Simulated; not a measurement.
Nb3In:

```
In Nb
1.0
     1.73763   -2.32510    0.00000
     1.73763    2.32510    0.00000
     0.00000    0.00000    9.45286
In Nb
1 3
Cartesian
  0.0000 0.0000 0.0000
  1.7376 0.0000 2.4264
  0.0000 0.0000 4.7264
  1.7376 0.0000 7.0265
```

The cell comes from a database or a generator and needn't be the stable form of this composition.

Base run:

```yaml
Program: an electronic-structure code
Functional: PBEsol
Potentials_or_basis: all-electron LAPW, scalar-relativistic
Cutoff: 237 eV
Density_cutoff: 949 eV
Basis_error_allowed: 0.001 eV/atom
k_mesh: 10 × 10 × 3
Occupations: fermi-dirac, width 0.05 eV
Spin: no spin polarisation
```

Its results: pressure -5.7 GPa; largest force 0.205 eV/Å.

Task: After a change of settings the same cell gave: pressure -1.6 GPa; largest force 0.091 eV/Å. Which change was it?
A. functional from PBEsol to r2SCAN; basis error allowed from 0.001 eV/atom to 0.002 eV/atom
B. basis error allowed from 0.001 eV/atom to 0.002 eV/atom
C. functional from PBEsol to LDA; basis error allowed from 0.001 eV/atom to 0.002 eV/atom

Result: A.

Not every run made on this cell is shown here.

Wall times with 4 atoms in the input: PBEsol single point, 47 s; r2SCAN band structure, 68 s; LDA band structure, 79 s; PBEsol band structure, 95 s. They ran on 2 threads of AMD EPYC 7R43 (Zen 3) or Arm Neoverse V1. This isn't a like-for-like benchmark. The hosts were shared, and the program was a development build.
